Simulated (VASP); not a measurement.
Input of a VASP 6.6.1 run:

The input INCAR:

```
SYSTEM = ScAg
ALGO = Fast
EDIFF = 1E-6
ENCUT = 520
GGA = PS
ISIF = 2
ISMEAR = 0
LASPH = .TRUE.
LCHARG = .FALSE.
LREAL = .FALSE.
LWAVE = .FALSE.
NBANDS = 18
NELM = 100
PREC = Accurate
SIGMA = 0.1
```

Contents of KPOINTS:

```
k-points
0
G
  12 12 12
  0 0 0
```

File POSCAR:

```
ScAg
1.0
    3.4385794800      0.0000000000      0.0000000000
    0.0000000000      3.4385794800      0.0000000000
    0.0000000000      0.0000000000      3.4385794800
Sc Ag
1 1
Direct
    0.5000000000      0.5000000000      0.5000000000
    0.0000000000      0.0000000000      0.0000000000
```

Potentials or basis: VASP PAW PBE potentials, release 64 (Sc_sv, Ag).

Run with:

```console
$ cat potpaw_PBE.64/Sc_sv/POTCAR potpaw_PBE.64/Ag/POTCAR > POTCAR
$ mpirun -np 1 vasp_std > vasp.out
```

Problem. Estimate the band gap on the k mesh.

Solution. None (metal or under the smearing width).

Problem. Predict the pressure.

Solution. -4.1 GPa.

Caveat: the PAW data sets were made with another functional, which shifts forces and pressure a little.

Timing: the PBEsol single point behind this (2 atoms in its input) took 29 s of wall time on one MPI rank of Intel Xeon 6975P-C (Granite Rapids). The host was shared, so the time is rough.
